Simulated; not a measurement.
Input file:

```yaml
crystal:
  lattice:
    - [3.896, 0.0, 0.0]
    - [0.0, 3.896, 0.0]
    - [0.0, 0.0, 3.896]
  atoms:
    - { symbol: Mn, position: [0.0, 0.5, 0.5], spin: 1.34 }
    - { symbol: Mn, position: [0.5, 0.0, 0.5], spin: 1.34 }
    - { symbol: Mn, position: [0.5, 0.5, 0.0], spin: 1.34 }
    - { symbol: Ga, position: [0.0, 0.0, 0.0] }
    - { symbol: C, position: [0.5, 0.5, 0.5], spin: -0.12 }
basis:
  ecutwfc: 420
kpoints:
  mp_grid: { grid: [10, 10, 10] }
hamiltonian:
  xc: pbe
scf:
  occupations: { method: gaussian, width: 0.1 }
output:
  forces: true
  stress: true
  eigenvalues: true
  populations: true
magnetization:
  spin_polarized: true
```

Launched with
```bash
dft run input.yaml --threads 1 --pin off --max-ram 2560MiB --backend cpu --events-out ev --progress --plain --runs-dir out
```

Computed with an electronic-structure code, DFT PBE, scalar-relativistic, plane waves, PAW.

Abridged output:

```
Pseudopotentials: kind: paw
Pseudopotential: Mn, paw, valence charge 15, recommended cutoff 420 eV (normal)
Pseudopotential: Ga, paw, valence charge 13, recommended cutoff 420 eV (normal)
Pseudopotential: C, paw, valence charge 4, recommended cutoff 420 eV (normal)
Functional definition: PBE
Crystal: 5 atoms, lattice volume = 59.137 Å³
Basis set: ecut = 420 eV, 1189 PW (Γ), exchange–correlation on 54×54×54 points (8 copies of the dense FFT grid, shifted against one another)
Bands: 40, of which v1, the nominal top of the filled ones, is band 31 counted from 1 (30 counted from 0)
Symmetry: 48 space group operations
Space group: Pm-3m (ITA 221), of the structure as read, at distance tolerance 3.9e-5 Å
Magnetic group: BNS 221.92 (UNI 1594), of the structure as read, at distance tolerance 3.9e-5 Å
k-points: 56 of 1000
Initial density: superposition of atomic densities (chi_scale 0.1, normalization cell, long waves kept (reshape's long-wave potential 0.01 eV rms))
Starting moments: Σ|m| = 4.14 μB on 4 of 5 sites
Initial wavefunctions: pseudopotential atomic-orbital guess
Functional: x = pbe(κ = 0.804, μ = 0.21951497), c = pbe(β = 0.06672455)
SCF iter   1: F=—  HF=-15722.455037 eV  |F-HF|=—  |Δ(HF+E_count)|=         —  Δρ=3.70e-2 (↑3.45e-2 ↓3.70e-2) dr2=1.31e0  dr2_m=3.43e-1  M=3.914 μB ∫|m|=4.262 μB  β_m=0.30  ethr=2.10e-3  ⟨swp⟩=1.0  Hψ=19733  notcnv=0
Mixer restart at iter 1: flushing history
spin=Collinear: Kerker preconditioning applied to the charge; magnetization (m = ρ↑ − ρ↓) channel mixes plain (no charge-response kernel on spin).
SCF iter   2: F=—  HF=-15725.753661 eV  |F-HF|=—  |Δ(HF+E_count)|=    3.30e0  Δρ=3.05e-2 (↑3.05e-2 ↓2.67e-2) dr2=6.89e-1  dr2_m=3.18e-1  M=4.181 μB ∫|m|=4.601 μB  β_m=0.54  ethr=2.10e-3  ⟨swp⟩=2.2  Hψ=6305  notcnv=0
SCF iter   3: F=—  HF=-15729.671344 eV  |F-HF|=—  |Δ(HF+E_count)|=    3.92e0  Δρ=2.87e-2 (↑2.87e-2 ↓1.71e-2) dr2=7.63e-1  dr2_m=2.12e-1  M=4.460 μB ∫|m|=4.970 μB  β_m=0.63  ethr=1.11e-3  ⟨swp⟩=2.1  Hψ=6099  notcnv=0  defer=244
SCF iter   4: F=—  HF=-15730.945150 eV  |F-HF|=—  |Δ(HF+E_count)|=    1.27e0  Δρ=1.40e-2 (↑1.40e-2 ↓7.24e-3) dr2=1.62e-1  dr2_m=5.00e-2  M=4.859 μB ∫|m|=5.495 μB  β_m=0.80  ethr=1.11e-3  ⟨swp⟩=2.8  Hψ=7072  notcnv=0  defer=245
SCF iter   5: F=—  HF=-15730.899623 eV  |F-HF|=—  |Δ(HF+E_count)|=         —  Δρ=4.29e-3 (↑4.29e-3 ↓1.79e-3) dr2=1.34e-2  dr2_m=2.03e-3  M=4.901 μB ∫|m|=5.590 μB  β_m=0.80  ethr=2.62e-4  ⟨swp⟩=2.2  Hψ=7268  notcnv=0  defer=234
Mixer restart at iter 5: flushing history
SCF iter   6: F=—  HF=-15730.911449 eV  |F-HF|=—  |Δ(HF+E_count)|=   1.18e-2  Δρ=1.98e-3 (↑1.98e-3 ↓1.52e-3) dr2=1.77e-3  dr2_m=1.23e-3  M=4.960 μB ∫|m|=5.654 μB  β_m=0.72  ethr=2.16e-5  ⟨swp⟩=2.0  Hψ=7376  notcnv=0  defer=234
SCF iter   7: F=—  HF=-15730.909995 eV  |F-HF|=—  |Δ(HF+E_count)|=   1.45e-3  Δρ=1.10e-3 (↑1.10e-3 ↓5.68e-4) dr2=1.90e-3  dr2_m=6.96e-5  M=4.926 μB ∫|m|=5.621 μB  β_m=0.73  ethr=2.85e-6  ⟨swp⟩=2.0  Hψ=6909  notcnv=0  defer=234
SCF iter   8: F=—  HF=-15730.910038 eV  |F-HF|=—  |Δ(HF+E_count)|=   4.22e-5  Δρ=6.76e-4 (↑6.76e-4 ↓5.35e-4) dr2=9.03e-5  dr2_m=1.83e-4  M=4.957 μB ∫|m|=5.654 μB  β_m=0.86  ethr=2.85e-6  ⟨swp⟩=2.0  Hψ=6613  notcnv=0  defer=234
SCF iter   9: F=—  HF=-15730.910147 eV  |F-HF|=—  |Δ(HF+E_count)|=   1.09e-4  Δρ=5.73e-4 (↑5.59e-4 ↓5.73e-4) dr2=6.52e-5  dr2_m=1.42e-4  M=4.970 μB ∫|m|=5.669 μB  β_m=0.86  ethr=1.46e-7  ⟨swp⟩=3.2  Hψ=7859  notcnv=0  defer=234
SCF iter  10: F=—  HF=-15730.910228 eV  |F-HF|=—  |Δ(HF+E_count)|=         —  Δρ=1.53e-3 (↑1.53e-3 ↓8.94e-4) dr2=1.88e-4  dr2_m=7.77e-4  M=5.004 μB ∫|m|=5.705 μB  β_m=0.86  ethr=1.05e-7  ⟨swp⟩=2.0  Hψ=7539  notcnv=0  defer=234
Mixer restart at iter 10: flushing history
   ...
SCF iter  23: F=-15730.911020 eV  HF=-15730.911056 eV  |F-HF|=3.62e-5  |Δ(HF+E_count)|=   3.63e-6  Δρ=5.07e-4 (↑5.07e-4 ↓2.29e-4) dr2=6.75e-5  dr2_m=5.77e-5  M=5.608 μB ∫|m|=6.382 μB  β_m=0.36  ethr=3.34e-9  ⟨swp⟩=2.4  Hψ=7134  notcnv=0  defer=229
SCF iter  24: F=-15730.911008 eV  HF=-15730.911047 eV  |F-HF|=3.97e-5  |Δ(HF+E_count)|=   8.91e-6  Δρ=4.26e-4 (↑4.26e-4 ↓2.76e-4) dr2=6.78e-5  dr2_m=4.58e-5  M=5.594 μB ∫|m|=6.366 μB  β_m=0.22  ethr=3.34e-9  ⟨swp⟩=2.2  Hψ=7883  notcnv=0  defer=229
SCF iter  25: F=-15730.911036 eV  HF=-15730.911047 eV  |F-HF|=1.04e-5  |Δ(HF+E_count)|=   4.96e-7  Δρ=4.58e-4 (↑4.58e-4 ↓2.71e-4) dr2=3.76e-5  dr2_m=5.74e-5  M=5.603 μB ∫|m|=6.376 μB  β_m=0.24  ethr=3.34e-9  ⟨swp⟩=2.0  Hψ=7159  notcnv=0  defer=229
SCF iter  26: F=-15730.911052 eV  HF=-15730.911050 eV  |F-HF|=2.76e-6  |Δ(HF+E_count)|=   2.62e-6  Δρ=5.91e-4 (↑5.91e-4 ↓1.81e-4) dr2=3.75e-5  dr2_m=7.28e-5  M=5.621 μB ∫|m|=6.398 μB  β_m=0.48  ethr=3.34e-9  ⟨swp⟩=2.7  Hψ=8294  notcnv=0  defer=229
SCF iter  27: F=-15730.911046 eV  HF=-15730.911083 eV  |F-HF|=3.68e-5  |Δ(HF+E_count)|=   3.30e-5  Δρ=2.94e-4 (↑2.94e-4 ↓1.14e-4) dr2=3.72e-5  dr2_m=1.52e-5  M=5.621 μB ∫|m|=6.397 μB  β_m=0.59  ethr=3.34e-9  ⟨swp⟩=2.4  Hψ=8533  notcnv=0  defer=228
SCF iter  28: F=-15730.911080 eV  HF=-15730.911077 eV  |F-HF|=2.90e-6  |Δ(HF+E_count)|=   5.52e-6  Δρ=7.86e-5 (↑7.86e-5 ↓4.36e-5) dr2=1.26e-6  dr2_m=1.74e-6  M=5.641 μB ∫|m|=6.420 μB  β_m=0.87  ethr=3.34e-9  ⟨swp⟩=2.5  Hψ=8255  notcnv=0  defer=228
SCF iter  29: F=-15730.911081 eV  HF=-15730.911081 eV  |F-HF|=2.36e-7  |Δ(HF+E_count)|=   4.21e-6  Δρ=4.98e-5 (↑4.98e-5 ↓2.98e-5) dr2=5.09e-7  dr2_m=8.08e-7  M=5.646 μB ∫|m|=6.425 μB  β_m=0.93  ethr=2.03e-9  ⟨swp⟩=2.3  Hψ=7461  notcnv=0  defer=227
SCF iter  30: F=-15730.911081 eV  HF=-15730.911081 eV  |F-HF|=2.46e-7  |Δ(HF+E_count)|=   1.54e-7  Δρ=1.73e-5 (↑1.73e-5 ↓5.10e-6) dr2=2.26e-7  dr2_m=3.04e-8  M=5.649 μB ∫|m|=6.429 μB  β_m=0.79  ethr=8.21e-10  ⟨swp⟩=2.2  Hψ=6932  notcnv=0  defer=227
SCF iter  31: F=-15730.911081 eV  HF=-15730.911081 eV  |F-HF|=5.58e-9  |Δ(HF+E_count)|=   5.42e-8  Δρ=2.32e-6 (↑2.03e-6 ↓2.32e-6) dr2=5.73e-9  dr2_m=2.53e-10  M=5.648 μB ∫|m|=6.428 μB  β_m=0.78  ethr=3.64e-10  ⟨swp⟩=2.0  Hψ=6611  notcnv=0  defer=227
SCF iter  32: F=-15730.911081 eV  HF=-15730.911081 eV  |F-HF|=1.52e-9  |Δ(HF+E_count)|=   1.08e-8  Δρ=1.45e-6 (↑8.34e-7 ↓1.45e-6) dr2=2.13e-9  dr2_m=7.54e-11  M=5.648 μB ∫|m|=6.428 μB  ethr=9.23e-12  ⟨swp⟩=7.2  Hψ=17272  notcnv=0
SCF 1 converged in 32 iterations: F = -15730.911081 eV  dr2 = 2.13e-9
at 12 of the mixer's solves, the last at iteration 26, it left a direction of its history that read negative out of its fit and stepped the other way along it
SCF converged after 32 iterations
Magnetization: 5.6478 μB (33.8239 up, 28.1761 down)
Absolute magnetization: 6.4173 μB (∫|ρ↑−ρ↓|, with the PAW one-centre terms)
Spin contamination: 0.1180 ħ² per cell (⟨S²⟩ above its minimum at these occupations)
Per-site moments (μB) at R_I (Å): [(1.73703206, 0.80355), (1.73703206, 0.80355), (1.73703206, 0.80355), (-0.12011283, 1.13639130), (-0.15924394, 0.80355)]
Free energy (F): -15730.911081 eV
Harris-Foulkes:  -15730.911081 eV  (|F-HF|=1.52e-9)
Internal energy: -15730.878758 eV  (E = F + TS)
E sigma→0 (E₀):  -15730.894920 eV
Entropy (-TS):   -0.032323 eV (-6.465 meV/atom)
Fermi energy:    15.510484 eV
--- Per-component energies (eV) ---
  E_band       = -623.899848
  E_kinetic    = 1124.616671
  E_local      = -7232.022764  (includes V_loc(G=0)·N_el)
  E_nonlocal   = 1174.722439
  E_hartree    = 3089.965540
  E_xc         = -459.973671
  E_vxc        = -556.708131  (∫ρ·V_xc dr)
  E_paw        = -5988.184533  (= ΣΔE_a)
  E_vpaw       = -1314.441976  (= ΣTr[D̂ρ^β])
  E_aug_tail   = -0.000079  (compensation charges beyond the density's cutoff)
  E_ewald      = -7440.002362
  E_smearing   = -0.032323  (= −TS)
--- Forces (eV/Å), atoms counted from 1 ---
  atom   1  Mn     0.00000000     0.00000000     0.00000000
  atom   2  Mn     0.00000000     0.00000000     0.00000000
  atom   3  Mn     0.00000000     0.00000000     0.00000000
  atom   4  Ga     0.00000000     0.00000000     0.00000000
  atom   5  C      0.00000000     0.00000000     0.00000000
--- Stress (GPa, compression-positive) ---
       -8.454204       0.000000       0.000000
        0.000000      -8.454204       0.000000
        0.000000       0.000000      -8.454204
  P = ⅓ Tr σ = -8.4542 GPa (-84.542 kbar)
--- Band table (eV; the first three rows and the last of 112) ---
  k-point 0 ↑: bands = ["-64.7102", "-64.6671", "-64.6671", "-33.5477", "-33.5477", "-33.5477", "-33.4339", "-33.4339", "-33.4339", "-33.3596", "-33.3596", "-33.3596", "0.7716", "0.7716", "0.7868", "0.7868", "0.7868", "2.2104", "7.1195", "12.1531", "12.1531", "12.1531", "12.3515", "12.3515", "12.3856", "12.3856", "12.3856", "14.2152", "14.2152", "14.2152", "14.5191", "14.5191", "15.4477", "15.6615", "15.6615", "15.6615", "18.1667", "18.3090", "18.3090", "18.3090"]
  k-point 1 ↑: bands = ["-64.7093", "-64.6680", "-64.6671", "-33.5451", "-33.5451", "-33.5433", "-33.4346", "-33.4346", "-33.4341", "-33.3644", "-33.3615", "-33.3615", "0.7726", "0.7754", "0.7871", "0.7871", "0.7871", "2.2813", "7.1705", "11.8257", "12.0191", "12.0191", "12.1746", "12.4182", "12.4389", "12.4389", "12.4873", "14.1869", "14.2344", "14.2344", "14.5119", "14.5199", "15.4005", "15.6616", "15.7195", "15.7195", "17.7772", "18.4299", "18.4299", "18.7275"]
  k-point 2 ↑: bands = ["-64.7066", "-64.6707", "-64.6671", "-33.5377", "-33.5377", "-33.5306", "-33.4369", "-33.4369", "-33.4346", "-33.3781", "-33.3667", "-33.3667", "0.7752", "0.7855", "0.7878", "0.7878", "0.7879", "2.4802", "7.2963", "11.0392", "11.7964", "11.7964", "12.2342", "12.3135", "12.4570", "12.4570", "12.6085", "14.1097", "14.2700", "14.2700", "14.3045", "14.5204", "15.2631", "15.6619", "15.8957", "15.8957", "17.6648", "18.7456", "18.7456", "18.9889"]
  k-point 55 ↓: bands = ["-62.5154", "-62.5154", "-62.5154", "-31.8958", "-31.5949", "-31.5949", "-31.2301", "-31.2301", "-31.2301", "-31.0631", "-31.0631", "-31.0631", "0.7418", "0.7418", "0.7418", "0.8042", "0.8042", "4.8422", "9.1678", "9.1678", "9.1678", "9.2215", "13.3036", "13.3036", "13.3036", "15.0404", "15.0404", "15.0404", "15.2704", "15.2704", "15.2704", "16.8864", "16.8864", "17.3878", "17.3878", "17.3878", "18.3606", "19.3529", "19.3529", "19.3529"]
--- Löwdin populations: 5 sites ---
  site symbol q [e]    m [muB]
     0     Mn     14.3735     2.0782
     1     Mn     14.3735     2.0782
     2     Mn     14.3735     2.0782
     3     Ga     13.7923    -0.3129
     4      C      4.7597    -0.2576
  spilling = 0.005285 (of n_electrons = 62.000000)
```

The run converged.

The run took 59 s on 1 thread of Arm Neoverse V1, with other jobs on the host, peak memory 0.52 GiB.

Only parallel moments were tried here.